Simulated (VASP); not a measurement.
TiPd:

```xyz
2
Lattice="2.8147 0.0000 0.0000 0.0000 2.8147 0.0000 0.0000 0.0000 3.8658" Properties=species:S:1:pos:R:3 pbc="T T T"
Pd    1.4074    1.4074    1.9329
Ti    0.0000    0.0000    0.0000
```

The cell comes from a database or a generator and needn't be the stable form of this composition.

| Quantity | Value |
| --- | --- |
| Program | VASP 6.6.1 |
| Task | relaxation of cell and atoms |
| Functional | PBE |
| Potentials or basis | VASP PAW PBE potentials, release 64 (Pd, Ti_sv) |
| Cutoff | 600 eV |
| k mesh | 7 × 7 × 5 |
| Occupations | fermi-dirac, width 0.05 eV |
| Spin | spin-orbit coupling, no magnetisation |

At the start: pressure 3.3 GPa; volume 15.31 Å³/atom.

How do energy, volume and symmetry change on relaxing?

Over 5 steps the energy falls by 3.1 meV/atom and the volume is 15.62 Å³/atom (+2.0 %); space group P4/mmm (No. 123, to 0.05 Å).

Step by step:
| step | energy change (eV) | largest force (eV/Å) | pressure (GPa) | volume (Å³) |
| --- | --- | --- | --- | --- |
| 1 | 0.0000 | 0.0000 | 3.28 | 30.63 |
| 2 | 0.0031 | 0.0000 | -3.65 | 32.04 |
| 3 | -0.0062 | 0.0000 | 0.00 | 31.25 |
| 4 | -0.0062 | 0.0000 | 0.03 | 31.23 |
| 5 | -0.0063 | 0.0000 | 0.05 | 31.23 |

Final structure:
```
Pd Ti
1.0
     2.83430    0.00000    0.00000
     0.00000    2.83430    0.00000
     0.00000    0.00000    3.88819
Pd Ti
1 1
Cartesian
  1.4172 1.4172 1.9441
  2.8343 0.0000 0.0000
```

The PBE cell relaxation with spin-orbit coupling behind this (2 atoms in its input) took 4.9 min on one MPI rank of AMD EPYC 7R43 (Zen 3). Command: `mpirun -np 1 vasp_ncl > vasp.out`. The host was shared with other jobs.
